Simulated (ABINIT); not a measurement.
Wanted: the native input for an ABINIT 10.8.3 (patched build) run.

```yaml
Task: single point
Functional: revPBE
Potentials_or_basis: JTH PAW PBE v2.0
Cutoff: 517 eV
k_mesh: 9 × 9 × 7
Occupations: fermi-dirac, width 0.05 eV
Spin: no spin polarisation
Fine-grid_cutoff: 1034.03 eV
```

The system is NbRh.

```xyz
2
Lattice="2.8420 0.0000 0.0000 0.0000 2.8420 0.0000 0.0000 0.0000 3.8090" Properties=species:S:1:pos:R:3 pbc="T T T"
Rh    1.4210    1.4210    1.9045
Nb    0.0000    0.0000    0.0000
```

These files were run (other wordings do the same):

run.abi

```
pp_dirpath "./"
pseudos "Rh.GGA_PBE-JTH.xml, Nb.GGA_PBE-JTH.xml"

acell 3*1.0 Angstrom
rprim
     2.8420000000     0.0000000000     0.0000000000
     0.0000000000     2.8420000000     0.0000000000
     0.0000000000     0.0000000000     3.8090000000
ntypat 2
znucl 45 41
natom 2
typat 1 2
xred
     0.5000000000     0.5000000000     0.5000000000
     0.0000000000     0.0000000000     0.0000000000

ecut 517.016339 eV
pawecutdg 38.0
pawxcdev 0

kptopt 1
ngkpt 9 9 7
nshiftk 1
shiftk 0.0 0.0 0.0

ixc 14

nband 19
occopt 3
tsmear 0.00183747

nstep 100
tolvrs 1.0e-9

iomode 3
prtwf 0
prteig 0
prtebands 0
enunit 1
prtden 1
prtvha 1
prtvclmb 1
prtpot 1
```

Potentials or basis: JTH PAW PBE v2.0.

Command:

```console
$ abinit run.abi > log 2>&1
```

It gave:

```yaml
Pressure: 9.5 GPa
Band_gap_on_the_k_mesh: none (metal or under the smearing width)
Valence_electrons_inside_the_program's_atomic_spheres: Rh 14.95; Nb 10.18
```

Caveat: the PAW data sets were made with another functional, which shifts forces and pressure a little.

Wall time 36 s on 1 thread of Arm Neoverse V1, on a shared host, peak memory 0.12 GiB.
